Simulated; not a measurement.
Space group Cmc2_1 (No. 36). a = 7.809 Å, b = 4.617 Å, c = 4.132 Å, α = 90.00°, β = 90.00°, γ = 90.00°
```
atom site symmetry x y z
   B    8b         1  0.8350  0.1592  0.4322
   O    4a m..  0.5000  0.7455  0.4998
   O    8b         1  0.2091  0.8696  0.5816
```

Equation of state of this B$_{2}$O$_{3}$ structure (not necessarily the ground state), with shape and atoms relaxed at each volume where symmetry leaves them free. The calculation used DFT r2SCAN, scalar-relativistic, plane waves, PAW.

Settings: cutoff 500 eV, Γ-centred mesh 6×6×6 on the computed 10-atom cell, Gaussian smearing of 0.02 eV; no spin polarisation.

```tsv
V (Å³/atom)	E − E(largest V) (meV/atom)	P (GPa)	gap on mesh (eV)
7.001	1.63	11.22	10.04
7.225	-9.85	5.35	9.71
7.448	-13.55	-0.02	9.38
7.672	-10.10	-4.91	9.07
7.895	0.00	-9.53	8.76
```

Problem. Fit a third-order Birch–Murnaghan equation to E(V).

Solution. V0 = 7.45 Å³/atom, B0 = 172 GPa, B0' = 1.6.

Cost: 5 runs of about 15 core-minutes in all, on Arm Neoverse V2 (shared hosts).